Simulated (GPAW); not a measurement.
# TiTeSe (P3m1) in GPAW: single point with PBE

Aim: the single point of TiTeSe with PBE.

Program: GPAW 26.7.0. These are calculated values, not measurements. Logs are shortened: lines on timing, memory, paths and dates and some standing lists are left out, and cuts for length are marked. The log counts tension as positive stress, the text compression.

**1. The structure**

Symmetry: P3m1, No. 156, trigonal system. The conventional cell has a = 3.685 Å, b = 3.685 Å, c = 6.635 Å, α = 90.00°, β = 90.00°, γ = 120.00°. Around Te (site symmetry 3m) lie 3 Ti at 2.79 Å. Around Se (site symmetry 3m) lie 3 Ti at 2.54 Å. Around Ti (site symmetry 3m) lie 3 Se at 2.54 Å and 3 Te at 2.79 Å.

The cell comes from a database or a generator and needn't be the stable form of this composition.

**2. Single point, PBE**

run.py

```python
from ase.io import read
from gpaw import PW
from gpaw.dft import DFT

atoms = read('TiTeSe.xyz')

dft = DFT(atoms,
          mode=PW(600),
          xc='PBE',
          kpts={'size': (8, 8, 4), 'gamma': True},
          occupations={'name': 'fermi-dirac', 'width': 0.05},
          nbands=24,
          convergence={'density': 1e-05, 'energy': 1e-05},
          maxiter=150,
          txt='gpaw.txt')
print(f'Energy: {dft.calculate_energy():.6f} eV')
print('Forces (eV/A):')
print(dft.calculate_forces().round(4))
print('Stress (eV/A^3):', dft.calculate_stress().round(6))
dft.write_gpw_file('gs.gpw')
```

TiTeSe.xyz

```xyz
3
Lattice="3.6851279116 0.0000000000 0.0000000000 -1.8425639558 3.1914143876 0.0000000000 0.0000000000 0.0000000000 6.6347506049" Properties=species:S:1:pos:R:3 pbc="T T T"
Te     1.8425639560      1.0638047958      1.6697540171
Se    -0.0000000002      2.1276095918      5.1062213679
Ti     0.0000000000      0.0000000000      6.4935325258
```

Potentials or basis: GPAW PAW data sets (gpaw-data 1.2.1), pw.

Command:

```console
> OMP_NUM_THREADS=1 python run.py
```

gpaw.txt:

```text
Diagonalizing LCAO Hamiltonian
Converting LCAO to pw mode

       Ti
        Se

            Te

Atoms  # Å, Bohr magnetons
|   | symbol |         x |        y |        z |    initial magnetic moments |
|---|--------|-----------|----------|----------|-----------------------------|
| 0 |     Te |  1.842564 | 1.063805 | 1.669754 | ( 0.0000,  0.0000,  0.0000) |
| 1 |     Se | -0.000000 | 2.127610 | 5.106221 | ( 0.0000,  0.0000,  0.0000) |
| 2 |     Ti |  0.000000 | 0.000000 | 6.493533 | ( 0.0000,  0.0000,  0.0000) |

Unit cell  # Å
| periodic |         x |        y |        z |  lengths |     angles |
|----------|-----------|----------|----------|----------|------------|
|      yes |  3.685128 | 0.000000 | 0.000000 | 3.685128 |  90.000000 |
|      yes | -1.842564 | 3.191414 | 0.000000 | 3.685128 |  90.000000 |
|      yes |  0.000000 | 0.000000 | 6.634751 | 6.634751 | 120.000000 |

Number of symmetries: 6
Symmetry operations  # r_c * U_cc + t_c -> r_c
|   | kind |            matrix            |
|---|------|------------------------------|
| 0 |  σ   |  1, 1, 0,  0,-1, 0,  0, 0, 1 |
| 1 |  E   |  1, 0, 0,  0, 1, 0,  0, 0, 1 |
| 2 |  C3  |  0, 1, 0, -1,-1, 0,  0, 0, 1 |
| 3 |  σ   |  0,-1, 0, -1, 0, 0,  0, 0, 1 |
| 4 |  σ   | -1, 0, 0,  1, 1, 0,  0, 0, 1 |
| 5 |  C3  | -1,-1, 0,  1, 0, 0,  0, 0, 1 |

BZ-sampling:
  Number of BZ points: 256
  Number of IBZ points: 35

  Monkhorst-Pack size: [8, 8, 4]
  Monkhorst-Pack shift: [0.0625, 0.0625, 0.125]

K-points  # in reciprocal-cell coordinates
|     |                                coordinates |     weight |
|-----|--------------------------------------------|------------|
|   0 | (  0.00000000,   0.00000000,   0.00000000) | 0.00390625 |
|   1 | (  0.00000000,   0.00000000,   0.25000000) | 0.00781250 |
|   2 | (  0.00000000,   0.00000000,   0.50000000) | 0.00390625 |
|   3 | (  0.12500000,   0.00000000,  -0.25000000) | 0.02343750 |
|   4 | (  0.12500000,   0.00000000,   0.00000000) | 0.02343750 |
|   5 | (  0.12500000,   0.00000000,   0.25000000) | 0.02343750 |
|   6 | (  0.12500000,   0.00000000,   0.50000000) | 0.02343750 |
|   7 | (  0.25000000,  -0.12500000,   0.00000000) | 0.02343750 |
|   8 | (  0.25000000,  -0.12500000,   0.25000000) | 0.04687500 |
|   9 | (  0.25000000,  -0.12500000,   0.50000000) | 0.02343750 |
| ... |                                            |            |
|  34 | (  0.50000000,   0.50000000,   0.50000000) | 0.01171875 |

Plane wave coefficients: 2625
Cutoff: 600.0 eV

Spin-components: 1 (collinear spins)
Bands:           24
Projectors:      16
Spin-degeneracy: 2
Datatype:        complex128

Parallelization:
  kpt:    1
  domain: 1
  band:   1

Density:
  Valence electrons: 24.0
  Components: 1
  Grid points: [21 21 40]
  Charge: 0.0  # |e|

Potential:
  Grid points: [21 21 40]

species:
  Te:
    name:    Tellurium
    Z:       52.0
    valence: 6
    core:    46
    charge:  0.0  # [|e|]
    compensation charges:
      type: gauss
      rc: 0.36  # [Å]
      lmax: 2
    cutoffs:
      filter: 2.09  # [Å]
      core: 3.17  # [Å]
    projectors
    | kind |    occ | energy [eV] | rcut [Å] |
    |------|--------|-------------|----------|
    |   5s |  2.000 |     -15.089 |    1.180 |
    |   5p |  4.000 |      -5.955 |    1.196 |
    |    s |        |      12.123 |    1.180 |
    |    p |        |      21.256 |    1.196 |
    |    d |        |       0.000 |    1.238 |

    Using partial waves for Te as LCAO basis

  Se:
    name:    Selenium
    Z:       34.0
    valence: 6
    core:    28
    charge:  0.0  # [|e|]
    compensation charges:
      type: gauss
      rc: 0.27  # [Å]
      lmax: 2
    cutoffs:
      filter: 1.77  # [Å]
      core: 2.67  # [Å]
    projectors
    | kind |    occ | energy [eV] | rcut [Å] |
    |------|--------|-------------|----------|
    |   4s |  2.000 |     -17.277 |    0.847 |
    |   4p |  4.000 |      -6.512 |    1.005 |
    |    s |        |       9.935 |    0.847 |
    |    p |        |      20.699 |    1.005 |
    |    d |        |       0.000 |    0.847 |

    Using partial waves for Se as LCAO basis

  Ti:
    name:    Titanium
    Z:       22.0
    valence: 12
    core:    10
    charge:  0.0  # [|e|]
    compensation charges:
      type: gauss
      rc: 0.38  # [Å]
      lmax: 2
    cutoffs:
      filter: 2.23  # [Å]
      core: 1.02  # [Å]
    projectors
    | kind |    occ | energy [eV] | rcut [Å] |
    |------|--------|-------------|----------|
    |   3s |  2.000 |     -62.623 |    1.270 |
    |   4s |  2.000 |      -4.466 |    1.270 |
    |   3p |  6.000 |     -38.862 |    1.058 |
    |   4p |  0.000 |      -1.466 |    1.058 |
    |   3d |  2.000 |      -4.258 |    1.058 |
    |    d |        |      22.953 |    1.058 |

    Using partial waves for Ti as LCAO basis

Reference energy: -274118.229846  # eV

eigensolver:
  PPCG
  Converge bands: occupied
  niter=2

density mixing:
  MSR1-Mixer
  Pratt-step length: 0.05
  Maximum mixing coefficient: 0.75
  Old densities: 10
  SVD Regularization: 0.005
  Good broyden scale: 1.0
  Trust region scale: 1.0
  Backstep threshold: 4.0
  History deletion threshold: 6.0
  Fourier metric: weight=20.0, sigma=0.015

occupation numbers:
  Fermi-Dirac:
    width: 0.0500  # eV

poisson solver:
  ecut: 4800.0  # eV

xc functional:
  name: PBE with 2 nearest neighbor stencil

convergence criteria:
- Maximum integral of absolute [dens]ity change: 1e-05 electrons / valence electron
- Maximum [total energy] change in last 3 cyles: 1e-05 eV / valence electron
- Maximum integral of absolute [eigenst]ate change: 4e-08 eV^2 / valence electron
maximum number of iterations: 150

SCF iterations
|iter     | |      energy | eigst |  dens |
|---------|-|-------------|-------|-------|
|iter:   1| |  -16.408037 | -0.04 |       |
|iter:   2| |  -16.336402 | -2.37 | -1.17 |
|iter:   3| |  -16.182623 | -2.04 | -1.22 |
|iter:   4| |  -16.149381 | -2.44 | -1.48 |
|iter:   5| |  -16.136369 | -3.16 | -1.70 |
|iter:   6| |  -16.137307 | -3.72 | -2.09 |
|iter:   7| |  -16.137317 | -4.73 | -2.83 |
|iter:   8| |  -16.137274c| -5.36 | -3.09 |
|iter:   9| |  -16.137271c| -6.82 | -3.77 |
|iter:  10| |  -16.137272c| -7.84c| -4.40 |
|iter:  11| |  -16.137272c| -8.51c| -5.17c|
SCF steps: 11
Energy contributions relative to reference atoms: (reference = -274118.229846)

Energy contributions:
  Kinetic:          23.702166
  Coulomb:         -24.758047
  Zero:              0.165971
  External:          0.000000
  Xc:              -15.242928
  Entropy:          -0.008865
  Spinorbit:         0.000000
  ----------------------------
  Free energy:     -16.141704
  Extrapolated:    -16.137272

Forces  # eV/Ang
|       x |        y |        z |
|---------|----------|----------|
| 0.00000 |  0.00000 |  0.18122 |  # Te   0
| 0.00000 |  0.00000 | -0.13940 |  # Se   1
| 0.00000 | -0.00000 | -0.04177 |  # Ti   2

Stress tensor  # eV/Ang^3
|         x |         y |         z |
|-----------|-----------|-----------|
|  0.001582 | -0.000000 |  0.000000 |
| -0.000000 |  0.001582 | -0.000000 |
|  0.000000 | -0.000000 | -0.007340 |

Writing to gs.gpw (mode='')

  __  _  _
 | _ |_)|_||  |
 |__||  | ||/\| - 26.7.0

Input parameters:
  mode=PW(ecut=600.0),
  convergence={'density': 1e-05, 'energy': 1e-05},
  kpts=MonkhorstPack(size=(8, 8, 4), gamma=True),
  maxiter=150,
  nbands=24,
  occupations=Occupations(name='fermi-dirac', width=0.05),
  xc=XC(name='PBE')
# Writing to gs.gpw (mode='')
```

Run time: 37 s. Hardware: 1 thread of Arm Neoverse V2, shared host; peak memory 0.21 GiB.

Results:

```
Free energy            : -16.1417 eV
Pressure               : 0.2 GPa
Largest force          : 0.181 eV/Å
Band gap on the k mesh : none (metal or under the smearing width)
```

Forces on the atoms (eV/Å):
```
Te   0.000  0.000  0.181
Se   0.000  0.000 -0.139
Ti   0.000  0.000 -0.042
```

Stress tensor (GPa, compression positive):
```
-0.25  0.00  0.00
 0.00 -0.25  0.00
 0.00  0.00  1.18
```

Caveat: this functional lacks dispersion, which binds the layers, so the pressure and a relaxed spacing across them are unreliable. Spin-orbit coupling is left out, which matters for the levels of Te.

**3. For comparison**

An earlier run on the cell as given: functional PBE; potentials or basis GPAW PAW data sets (gpaw-data 1.2.1); cutoff 600 eV; basis pw; k mesh 8 × 8 × 4; occupations fermi-dirac, width 0.05 eV; no spin polarisation.

* Pressure: 0.2 GPa
* Largest force: 0.181 eV/Å
* Band gap on the k mesh: none (metal or under the smearing width)
